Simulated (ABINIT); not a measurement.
CsH:

```
Cs H
1.0
     0.00000    3.18800    3.18800
     3.18800    0.00000    3.18800
     3.18800    3.18800    0.00000
Cs H
1 1
Direct
  0.00000 0.00000 0.00000
  0.50000 0.50000 0.50000
```

- Program: ABINIT 10.8.3 (patched build)
- Task: single point
- Functional: PBE
- Potentials or basis: JTH PAW PBE v2.0
- Cutoff: 680 eV
- k mesh: 7 × 7 × 7
- Occupations: fermi-dirac, width 0.05 eV
- Spin: no spin polarisation

On this cell: pressure 0.1 GPa; largest force zero by symmetry; band gap on the k mesh 2.56 eV, direct.

The same run follows on a disturbed copy (atoms moved at random, drawn with an rms of 0.05 Å):

```xyz
2
Lattice="0.0000 3.1880 3.1880 3.1880 0.0000 3.1880 3.1880 3.1880 0.0000" Properties=species:S:1:pos:R:3 pbc="T T T"
Cs    0.0377    0.0137    0.0373
H     3.1863    3.2180    3.1716
```

Task: What does the disturbed cell give?

Result: The energy moves by +0.6 meV/atom; pressure 0.1 GPa; largest force 0.035 eV/Å; band gap on the k mesh 2.56 eV, direct.

Forces on the atoms (eV/Å):
```
Cs  -0.020  0.009 -0.028
H    0.020 -0.009  0.028
```

Caveats: spin-orbit coupling is left out, which moves the levels of the heavy elements; an odd mesh through Γ misses points on the zone boundary, where band edges often lie.

Run times: of two timed runs behind this (PBE single point; inputs of 2 atoms), the shorter needed 9.7 s of wall time and the longer 69 s, on one thread of Intel Xeon 6975P-C (Granite Rapids). Launch command: `abinit run.abi > log 2>&1`. The hosts were shared with other jobs.
